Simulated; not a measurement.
ZrO2:

```
CELL_PARAMETERS angstrom
6.63501 -1.99278 0.00000
6.63501 1.99278 0.00000
-2.07637 0.00000 6.74435
ATOMIC_POSITIONS crystal
Zr 0.89898 0.89898 0.78825
Zr 0.80723 0.80723 0.21205
Zr 0.19277 0.19277 0.78795
Zr 0.10102 0.10102 0.21175
O 0.94100 0.94100 0.12189
O 0.35592 0.35592 0.79075
O 0.87017 0.87017 0.49545
O 0.73976 0.73976 0.85403
O 0.26024 0.26024 0.14597
O 0.12983 0.12983 0.50455
O 0.64408 0.64408 0.20925
O 0.05900 0.05900 0.87811
```

The cell comes from a database or a generator and needn't be the stable form of this composition.

Base run:

| Item | Value |
| --- | --- |
| Program | unnamed code |
| Functional | r2SCAN |
| Potentials or basis | built-in PAW |
| Cutoff | 500 eV (not typed: the program's choice for these potentials) |
| k mesh | 7 × 7 × 4 |
| Occupations | fermi-dirac, width 0.05 eV |
| Spin | spin-orbit coupling, no magnetisation |

Its results: band gap on the k mesh 4.96 eV, indirect (least direct gap 5.18 eV); pressure -0.1 GPa; largest force 0.074 eV/Å.

Question: The run is repeated on the same cell with these changes: functional from r2SCAN to PBEsol; cutoff from 500 eV (not typed: the program's choice for these potentials) to 420 eV (not typed: the program's choice for these potentials). What comes out?

Answer: Band gap on the k mesh 4.38 eV, indirect (least direct gap 4.59 eV); pressure -2.1 GPa; largest force 0.091 eV/Å.

r2SCAN gives the wider gap, since meta-GGAs in the generalised Kohn-Sham scheme recover part of the derivative discontinuity.

Caveats: the PAW data sets come from PBE, with cores solved anew for the run's functional, which leaves a small shift of forces and pressure.

Wall times with 12 atoms in the input: PBEsol band structure with spin-orbit coupling, 4.5 min; r2SCAN band structure with spin-orbit coupling, 8 min. They ran on 4 threads of Arm Neoverse V2. Launch command: `dft run input.yaml --threads 4 --pin off --max-ram 11264MiB --backend cpu --events-out ev --progress --plain --runs-dir out`. Each time covers all that its run computed. The hosts were shared with other jobs. The program was a development build.
